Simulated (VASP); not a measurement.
# GaS in VASP: a series of runs

Aim: see how the results for GaS move with the level of theory and the settings. Levels: PBE+D3(BJ), PBE. Tasks: relaxation of cell and atoms.

All numbers are computed with VASP 6.6.1; they aren't measurements. Logs are shortened: lines on timing, memory, paths and dates and some standing lists are left out, and cuts for length are marked.

## (1) The structure

The cell holds a slab with vacuum, 8 atoms: a = 3.589 Å, b = 3.589 Å, c = 30.400 Å, α = 90.00°, β = 90.00°, γ = 120.00°.

## (2) Relaxation of cell and atoms, PBE+D3(BJ)

INCAR

```
  PREC = Accurate
  ENCUT = 600
  EDIFF = 1E-7
  ISMEAR = 0
  SIGMA = 0.03
  LREAL = False
  LASPH = True
  NELM = 80
  ALGO = Normal
  ISIF = 3
  LWAVE = False
  LCHARG = False
  GGA = PE
  IVDW = 12
  IBRION = 2
  NSW = 90
  EDIFFG = -0.005
  LATTICE_CONSTRAINTS = .TRUE. .TRUE. .FALSE.
  KPAR = 4
```

KPOINTS

```
regular mesh
0
Gamma
  12 12 1
```

POSCAR

```
GaS                                     
1.0
    3.5886706749      0.0000000000      0.0000000000
   -1.7943353374      3.1078799677      0.0000000000
    0.0000000000      0.0000000000     30.4000000000
  S               Ga            
     4     4
Direct
     0.3333333300000021    0.6666666699999979    0.2962094272372830
     0.3333333300000021    0.6666666699999979    0.4487843735923544
     0.6666666699999979    0.3333333300000021    0.5512156264076454
     0.6666666699999979    0.3333333300000021    0.7037905727627169
     0.6666666699999979    0.3333333300000021    0.3322302368366791
     0.6666666699999979    0.3333333300000021    0.4128786615754565
     0.3333333300000021    0.6666666699999979    0.5871213384245434
     0.3333333300000021    0.6666666699999979    0.6677697631633207
```

Potentials or basis: VASP PAW PBE potentials, release 64 (S, Ga_d).

Launch:

```bash
cat potpaw_PBE.64/S/POTCAR potpaw_PBE.64/Ga_d/POTCAR > POTCAR
mpirun -np 4 vasp_std > vasp.out
```

OUTCAR:

```text
PREC = Accurate
   ENCUT = 600
   EDIFF = 1E-7
   ISMEAR = 0
   LREAL = False
   LASPH = True
   NELM = 80
   ISIF = 3
   GGA = PE
   IVDW = 12
   IBRION = 2
   NSW = 90
   EDIFFG = -0.005
 IVDW          = 12

 ion  position               nearest neighbor table
   1  0.333  0.667  0.296-   5 2.34   5 2.34   5 2.34
   2  0.333  0.667  0.449-   6 2.34   6 2.34   6 2.34
   3  0.667  0.333  0.551-   7 2.34   7 2.34   7 2.34
   4  0.667  0.333  0.704-   8 2.34   8 2.34   8 2.34
   5  0.667  0.333  0.332-   1 2.34   1 2.34   1 2.34   6 2.45
   6  0.667  0.333  0.413-   2 2.34   2 2.34   2 2.34   5 2.45
   7  0.333  0.667  0.587-   3 2.34   3 2.34   3 2.34   8 2.45
   8  0.333  0.667  0.668-   4 2.34   4 2.34   4 2.34   7 2.45

  LATTYP: Found a hexagonal cell.
 ALAT       =     3.5886706749
 C/A-ratio  =     8.4711033009

  Lattice vectors:

 A1 = (   3.5886706749,   0.0000000000,   0.0000000000)
 A2 = (  -1.7943353374,   3.1078799677,   0.0000000000)
 A3 = (   0.0000000000,   0.0000000000,  30.4000000000)

Analysis of symmetry for initial positions (statically):
=====================================================================
 Subroutine PRICEL returns:
 Original cell was already a primitive cell.

 Routine SETGRP: Setting up the symmetry group for a
 hexagonal supercell.

 Subroutine GETGRP returns: Found 12 space group operations
 (whereof 12 operations were pure point group operations)
 out of a pool of 24 trial point group operations.

The static configuration has the point symmetry D_3d.

Analysis of symmetry for dynamics (positions and initial velocities):
=====================================================================
 Subroutine PRICEL returns:
 Original cell was already a primitive cell.

 Routine SETGRP: Setting up the symmetry group for a
 hexagonal supercell.

 Subroutine GETGRP returns: Found 12 space group operations
 (whereof 12 operations were pure point group operations)
 out of a pool of 24 trial point group operations.

The dynamic configuration has the point symmetry D_3d.

 Subroutine INISYM returns: Found 12 space group operations
 (whereof 12 operations are pure point group operations),
 and found     1 'primitive' translations

----------------------------------------------------------------------------------------

                                     Primitive cell

  volume of cell :     339.0560

  direct lattice vectors                    reciprocal lattice vectors
     3.588670675  0.000000000  0.000000000     0.278654714  0.160881374  0.000000000
[... 73 lines left out ...]
  0.333333  0.333333  0.000000      2.000000
   k-points           NKPTS =     19   k-points in BZ     NKDIM =     19   number of bands    NBANDS=     45
   number of dos      NEDOS =    301   number of ions     NIONS =      8
   total plane-waves  NPLWV = 225000
   dimension x,y,z NGX =    30 NGY =   30 NGZ =  250
   dimension x,y,z NGXF=    60 NGYF=   60 NGZF=  500
   ions per type =               4   4
   NGX,Y,Z   is equivalent  to a cutoff of  13.90, 13.90, 13.67 a.u.
   NGXF,Y,Z  is equivalent  to a cutoff of  27.80, 27.80, 27.34 a.u.
 SYSTEM =  unknown system
   PREC   = accura    normal or accurate (medium, high low for compatibility)
   ISTART =      0    job   : 0-new  1-cont  2-samecut
   ICHARG =      2    charge: 1-file 2-atom 10-const
   ISPIN  =      1    spin polarized calculation?
   LNONCOLLINEAR =      F non collinear calculations
   LSORBIT =      F    spin-orbit coupling
   LASPH  =      T    aspherical Exc in radial PAW
   ENCUT  =  600.0 eV  44.10 Ry    6.64 a.u.   7.17  7.17 60.72*2*pi/ulx,y,z
   NELM   =     80;   NELMIN=  2; NELMDL= -5     # of ELM steps
   EDIFF  = 0.1E-06   stopping-criterion for ELM
   LREAL  =      F    real-space projection
   EDIFFG = -.5E-02   stopping-criterion for IOM
   NSW    =     90    number of steps for IOM
   IBRION =      2    ionic relax: 0-MD 1-quasi-New 2-CG
   NFREE  =      1    steps in history (QN), initial steepest desc. (CG)
   ISIF   =      3    stress and relaxation
   ISYM   =      2    0-nonsym 1-usesym 2-fastsym
   POTIM  = 0.5000    time-step for ionic-motion
   TEBEG  =    0.0;   TEEND  =   0.0 temperature during run
   PSTRESS=    0.0 pullay stress
   NELECT =      76.0000    total number of electrons
   NUPDOWN=      -1.0000    fix difference up-down
   EMIN   =  10.00;   EMAX   =-10.00  energy-range for DOS
   EFERMI =   0.00;   METHOD = LEGACY
   ISMEAR =     0;   SIGMA  =   0.03  broadening in eV -4-tet -1-fermi 0-gaus
   EFERMI_NEDOS =   21; number of points for ismear=-14 and -15
   IALGO  =     38    algorithm
   IMIX   =      4    mixing-type and parameters
     AMIX     =   0.40;   BMIX     =  1.00
     AMIX_MAG =   1.60;   BMIX_MAG =  1.00
  volume/ion in A,a.u.               =      42.38       286.01
  Fermi-wavevector in a.u.,A,eV,Ry     =   0.994464  1.879264 13.455588  0.988958
  Thomas-Fermi vector in A             =   2.126417
   LORBIT       =      0    0 simple, 1 ext, 2 COOP (PROOUT), +10 PAW based schemes
   GGA     = PE    functional components
   LHFCALC =     F    Hartree Fock is set to
   AEXX    =    0.0000 exact exchange contribution
   IVDW    =    12    specifies the selected vdW correction
   LEPSILON=     F    determine dielectric tensor
   LRPA    =     F    only Hartree local field effects (RPA)
 conjugate gradient relaxation of ions
 non-spin polarized calculation
 Gauss-broadening in eV      SIGMA  =   0.03
  energy-cutoff  :      600.00
  volume of cell :      339.06
 maximum number of plane-waves:     11409
 NGX is ok and might be reduce to    30
   NGX = 15   NGY = 15   NGZ =121

--------------------------------------- Ionic step        1  -------------------------------------------

 number of electron      75.9999990 magnetization

 Free energy of the ion-electron system (eV)
  ---------------------------------------------------
  ext. energy  EPLUGINS =         0.00000000
  ---------------------------------------------------
  free energy    TOTEN  =       -33.26190652 eV

  energy without entropy =      -33.26190652  energy(sigma->0) =      -33.26190652

------------------------ aborting loop because EDIFF is reached ----------------------------------------

 Edisp (eV)   -1.92453

 E8    (eV) :    -0.8229
[... 129 lines left out ...]
--------------------------------------- Ionic step        4  -------------------------------------------

 number of electron      75.9999990 magnetization

 Free energy of the ion-electron system (eV)
  ---------------------------------------------------
  ext. energy  EPLUGINS =         0.00000000
  ---------------------------------------------------
  free energy    TOTEN  =       -33.26080136 eV

  energy without entropy =      -33.26080136  energy(sigma->0) =      -33.26080136

 E-fermi :  -0.9446     XC(G=0):  -5.1448

 val. band max:       -1.1211693302   @ k =   0.0833   0.0000   0.0000
 cond. band min:       0.9903319137   @ k =   0.5000   0.0000   0.0000
 fundamental gap:      2.1115012439
 Fermi energy:        -0.9445633370

 k-point     1 :       0.0000    0.0000    0.0000
  band No.  band energies     occupation
      1     -15.6733      2.00000
      2     -15.6716      2.00000
      3     -15.5468      2.00000
      4     -15.5468      2.00000
      5     -15.5467      2.00000
      6     -15.5467      2.00000
[... 940 lines left out ...]
  FREE ENERGIE OF THE ION-ELECTRON SYSTEM (eV)
  ---------------------------------------------------
  free  energy   TOTEN  =       -35.1864615194 eV

  energy  without entropy=      -35.1864615194  energy(sigma->0) =      -35.18646152

 reached required accuracy - stopping structural energy minimisation
```

OSZICAR:

```text
N       E                     dE             d eps       ncg     rms          rms(c)
DAV:   1     0.759933463889E+03    0.75993E+03   -0.37172E+04  1846   0.211E+03
DAV:   2     0.966054246676E+02   -0.66333E+03   -0.64701E+03  1958   0.537E+02
DAV:   3    -0.231955062183E+02   -0.11980E+03   -0.11607E+03  2228   0.180E+02
DAV:   4    -0.337712754174E+02   -0.10576E+02   -0.10496E+02  2166   0.506E+01
[... 44 lines left out ...]
DAV:   2    -0.332608019178E+02    0.33166E-05   -0.18206E-05  2381   0.519E-02    0.733E-03
DAV:   3    -0.332608013632E+02    0.55450E-06   -0.25937E-06  2667   0.105E-02    0.436E-03
DAV:   4    -0.332608012176E+02    0.14561E-06   -0.26000E-07  1395   0.990E-03    0.168E-03
DAV:   5    -0.332608013328E+02   -0.11514E-06   -0.17822E-07  1293   0.783E-03    0.357E-04
DAV:   6    -0.332608013626E+02   -0.29862E-07   -0.75446E-08  1093   0.510E-03
   4 F= -.35186462E+02 E0= -.35186462E+02  d E =-.245912E-04
```

CONTCAR:

```text
GaS
   1.00000000000000
     3.5877716479377844   -0.0000000000000145    0.0000000000000000
    -1.7938858239189170    3.1071013875139801    0.0000000000000000
     0.0000000000000000    0.0000000000000000   30.3999999999999986
  S               Ga
     4     4
Direct
     0.3333333300000021    0.6666666699999979    0.2962212404455522
     0.3333333300000021    0.6666666699999979    0.4487662662083994
     0.6666666699999979    0.3333333300000021    0.5512337337916006
     0.6666666699999979    0.3333333300000021    0.7037787595544407
     0.6666666699999979    0.3333333300000021    0.3322481120036022
     0.6666666699999979    0.3333333300000021    0.4128696539029565
     0.3333333300000021    0.6666666699999979    0.5871303460970435
     0.3333333300000021    0.6666666699999979    0.6677518879963978

  0.00000000E+00  0.00000000E+00  0.00000000E+00
  0.00000000E+00  0.00000000E+00  0.00000000E+00
  0.00000000E+00  0.00000000E+00  0.00000000E+00
  0.00000000E+00  0.00000000E+00  0.00000000E+00
  0.00000000E+00  0.00000000E+00  0.00000000E+00
  0.00000000E+00  0.00000000E+00  0.00000000E+00
  0.00000000E+00  0.00000000E+00  0.00000000E+00
  0.00000000E+00  0.00000000E+00  0.00000000E+00
```

Run time: 4.8 min. Hardware: 4 MPI ranks of Intel Xeon 6975P-C (Granite Rapids), shared host; peak memory 0.74 GiB.

Results:

* Free energy: -35.1865 eV
* Relaxed volume: 42.36 Å³/atom
* Relaxed cell: a = 3.588 Å, b = 3.588 Å, c = 30.400 Å, α = 90.00°, β = 90.00°, γ = 120.00°
* Space group after relaxing (to 0.05 Å): P-3m1 (No. 164)
* Energy gained by relaxing: 0.0 meV/atom
* Ionic steps: 4
* Largest force after relaxing: 0.005 eV/Å
* Band gap on the k mesh: 2.11 eV, indirect (least direct gap 2.24 eV)
* Dispersion energy per atom: -0.241 eV

Forces on the atoms (eV/Å):
```
S    0.000  0.000  0.003
S    0.000  0.000 -0.002
S    0.000  0.000  0.002
S    0.000  0.000 -0.003
Ga   0.000  0.000  0.005
Ga   0.000  0.000 -0.005
Ga   0.000  0.000  0.005
Ga   0.000  0.000 -0.005
```

Final structure:
```yaml
crystal:
  lattice:
    - [3.58777, 0.00000, 0.00000]
    - [-1.79389, 3.10710, 0.00000]
    - [0.00000, 0.00000, 30.40000]
  atoms:
    - { symbol: S, position: [0.33333, 0.66667, 0.29622] }
    - { symbol: S, position: [0.33333, 0.66667, 0.44877] }
    - { symbol: S, position: [0.66667, 0.33333, 0.55123] }
    - { symbol: S, position: [0.66667, 0.33333, 0.70378] }
    - { symbol: Ga, position: [0.66667, 0.33333, 0.33225] }
    - { symbol: Ga, position: [0.66667, 0.33333, 0.41287] }
    - { symbol: Ga, position: [0.33333, 0.66667, 0.58713] }
    - { symbol: Ga, position: [0.33333, 0.66667, 0.66775] }
```

## (3) Relaxation of cell and atoms, PBE

This run uses another cell than the first one, of 42.30 Å³/atom, 0.998 times its volume.

INCAR

```
SYSTEM = GaS
ALGO = Normal
EDIFF = 1E-6
EDIFFG = -0.01
ENCUT = 600
GGA = PE
IBRION = 2
ISIF = 3
ISMEAR = 0
KPAR = 4
LASPH = .TRUE.
LATTICE_CONSTRAINTS = .TRUE. .TRUE. .FALSE.
LCHARG = .FALSE.
LREAL = .FALSE.
LWAVE = .FALSE.
NELM = 80
NSW = 90
PREC = Accurate
SIGMA = 0.03
```

KPOINTS

```
k-points
0
G
  12 12 1
  0 0 0
```

POSCAR

```
GaS
1.0
    3.5850000000      0.0000000000      0.0000000000
   -1.7925000000      3.1047010700      0.0000000000
    0.0000000000      0.0000000000     30.4000000000
S Ga
4 4
Direct
    0.3333333300      0.6666666700      0.2960526300
    0.3333333300      0.6666666700      0.4490131600
    0.6666666700      0.3333333300      0.5509868400
    0.6666666700      0.3333333300      0.7039473700
    0.6666666700      0.3333333300      0.3317434200
    0.6666666700      0.3333333300      0.4133223700
    0.3333333300      0.6666666700      0.5866776300
    0.3333333300      0.6666666700      0.6682565800
```

Potentials or basis: VASP PAW PBE potentials, release 64 (S, Ga_d).

Launch:

```bash
cat potpaw_PBE.64/S/POTCAR potpaw_PBE.64/Ga_d/POTCAR > POTCAR
mpirun -np 4 vasp_std > vasp.out
```

Run time: 34 min. Hardware: 4 MPI ranks of Intel Xeon 6975P-C (Granite Rapids), shared host; peak memory 0.74 GiB.

Results (log left out):

```yaml
Free_energy: -33.3305 eV
Relaxed_volume: 43.30 Å³/atom
Relaxed_cell: a = 3.627 Å, b = 3.627 Å, c = 30.400 Å, α = 90.00°, β = 90.00°, γ = 120.00°
Space_group_after_relaxing_to_0.05_Å: P-3m1 (No. 164)
Energy_gained_by_relaxing: 9.7 meV/atom
Ionic_steps: 39
Largest_force_after_relaxing: 0.006 eV/Å
Band_gap_on_the_k_mesh: 2.18 eV, indirect (least direct gap 2.23 eV)
```

Forces on the atoms (eV/Å):
```
S    0.000  0.000 -0.006
S    0.000  0.000 -0.005
S    0.000  0.000  0.005
S    0.000  0.000  0.006
Ga   0.000  0.000 -0.003
Ga   0.000  0.000  0.001
Ga   0.000  0.000 -0.001
Ga   0.000  0.000  0.003
```

Step by step:
```csv
step,energy change (eV),largest force (eV/Å),pressure (GPa),volume (Å³)
1,0.0000,0.2488,0.95,338.36
2,-0.0214,0.2877,-0.25,348.58
3,-0.0285,0.1740,0.15,345.09
4,-0.0285,0.1789,0.10,345.22
5,-0.0326,0.1197,0.01,346.65
6,-0.0333,0.1003,0.04,347.13
7,-0.0338,0.1150,-0.02,348.09
8,-0.0338,0.0969,0.04,347.84
9,-0.0338,0.1092,0.01,347.96
10,-0.0356,0.0908,0.10,347.81
11,-0.0377,0.0715,0.23,347.45
12,-0.0383,0.1078,0.05,348.71
13,-0.0385,0.0736,0.16,348.32
14,-0.0397,0.0660,0.11,348.65
15,-0.0426,0.0446,0.04,349.65
16,-0.0449,0.0994,-0.10,351.66
17,-0.0453,0.1020,-0.08,351.59
18,-0.0464,0.1084,-0.06,351.40
19,-0.0486,0.1222,-0.03,351.00
20,-0.0520,0.1536,0.06,350.22
21,-0.0556,0.2127,0.22,348.66
22,-0.0586,0.1661,0.20,348.49
23,-0.0648,0.0983,0.15,347.98
24,-0.0658,0.2622,0.05,346.97
25,-0.0673,0.1374,0.12,347.41
26,-0.0688,0.1286,0.13,347.00
27,-0.0711,0.1108,0.15,346.23
28,-0.0735,0.0836,0.16,344.71
29,-0.0737,0.0790,0.21,344.04
30,-0.0767,0.0417,0.00,345.75
31,-0.0768,0.0489,-0.08,346.20
32,-0.0768,0.0464,-0.03,346.06
33,-0.0768,0.0464,-0.07,346.13
34,-0.0771,0.0416,0.01,346.01
35,-0.0771,0.0416,-0.01,346.02
36,-0.0775,0.0333,-0.03,346.37
37,-0.0776,0.0349,-0.05,346.63
38,-0.0778,0.0057,0.04,346.36
39,-0.0778,0.0062,0.03,346.37
```

Final structure:
```
S Ga
1.0
     3.62715    0.00000    0.00000
    -1.81357    3.14120    0.00000
     0.00000    0.00000   30.40000
S Ga
4 4
Direct
  0.33333 0.66667 0.28262
  0.33333 0.66667 0.43526
  0.66667 0.33333 0.56474
  0.66667 0.33333 0.71738
  0.66667 0.33333 0.31830
  0.66667 0.33333 0.39957
  0.33333 0.66667 0.60043
  0.33333 0.66667 0.68170
```

Levels at points of the mesh, in eV from the valence-band top:
| k point | band 36 | band 37 | band 38 | band 39 | band 40 | band 41 |
| --- | --- | --- | --- | --- | --- | --- |
| (0.00, 0.00, 0.00) | -0.93 | -0.39 | -0.05 | 2.18 | 2.39 | 3.34 |
| (0.50, 0.00, 0.00) | -1.92 | -1.35 | -1.27 | 2.32 | 2.41 | 2.48 |

Caveat: without dispersion, layers of such crystals drift apart on relaxing, which shifts levels and gaps; volumes and pressures include the vacuum.

## (4) Relaxation of cell and atoms, PBE

This run uses another cell than the first one, of 43.30 Å³/atom, 1.022 times its volume.

Edit INCAR of step 3 so:

```diff
@@ -2,4 +2,4 @@
 ALGO = Normal
-EDIFF = 1E-6
-EDIFFG = -0.01
+EDIFF = 1E-7
+EDIFFG = -0.005
 ENCUT = 600
```

KPOINTS is that of step 3.

POSCAR

```
GaS                                     
1.0
    3.6271491136     -0.0000000000      0.0000000000
   -1.8135745568      3.1412032730      0.0000000000
    0.0000000000      0.0000000000     30.4000000000
  S               Ga            
     4     4
Direct
     0.3333333300000021    0.6666666699999979    0.2826202769983520
     0.3333333300000021    0.6666666699999979    0.4352626327191795
     0.6666666699999979    0.3333333300000021    0.5647373672808202
     0.6666666699999979    0.3333333300000021    0.7173797230016484
     0.6666666699999979    0.3333333300000021    0.3183012786385604
     0.6666666699999979    0.3333333300000021    0.3995740492355470
     0.3333333300000021    0.6666666699999979    0.6004259507644533
     0.3333333300000021    0.6666666699999979    0.6816987213614396
```

Launch:

```bash
cat potpaw_PBE.64/S/POTCAR potpaw_PBE.64/Ga_d/POTCAR > POTCAR
mpirun -np 4 vasp_std > vasp.out
```

Wall time 2.8 min (4 MPI ranks of Intel Xeon 6975P-C (Granite Rapids), shared host); peak memory 0.72 GiB.

The run converged. Its results:

```yaml
Free_energy: -33.3312 eV
Relaxed_volume: 43.32 Å³/atom
Relaxed_cell: a = 3.628 Å, b = 3.628 Å, c = 30.400 Å, α = 90.00°, β = 90.00°, γ = 120.00°
Space_group_after_relaxing_to_0.05_Å: P-3m1 (No. 164)
Energy_gained_by_relaxing: 0.0 meV/atom
Ionic_steps: 2
Largest_force_after_relaxing: 0.005 eV/Å
Band_gap_on_the_k_mesh: 2.18 eV, indirect (least direct gap 2.23 eV)
```

Forces in eV/Å, atoms in the order of the input:
```
S    0.000  0.000 -0.001
S    0.000  0.000 -0.005
S    0.000  0.000  0.005
S    0.000  0.000  0.001
Ga   0.000  0.000 -0.005
Ga   0.000  0.000  0.001
Ga   0.000  0.000 -0.001
Ga   0.000  0.000  0.005
```

Final structure:
```
S Ga
1.0
     3.62798    0.00000    0.00000
    -1.81399    3.14193    0.00000
     0.00000    0.00000   30.40000
S Ga
4 4
Direct
  0.33333 0.66667 0.28261
  0.33333 0.66667 0.43526
  0.66667 0.33333 0.56474
  0.66667 0.33333 0.71739
  0.66667 0.33333 0.31830
  0.66667 0.33333 0.39958
  0.33333 0.66667 0.60042
  0.33333 0.66667 0.68170
```

Levels at points of the mesh, in eV from the valence-band top:
```csv
k point,band 35,band 36,band 37,band 38,band 39,band 40,band 41,band 42
"(0.00, 0.00, 0.00)",-0.94,-0.94,-0.39,-0.05,2.18,2.39,3.34,3.36
"(0.50, 0.00, 0.00)",-2.00,-1.92,-1.35,-1.27,2.32,2.41,2.48,2.61
```

Caveat: without dispersion, layers of such crystals drift apart on relaxing, which shifts levels and gaps; volumes and pressures include the vacuum.
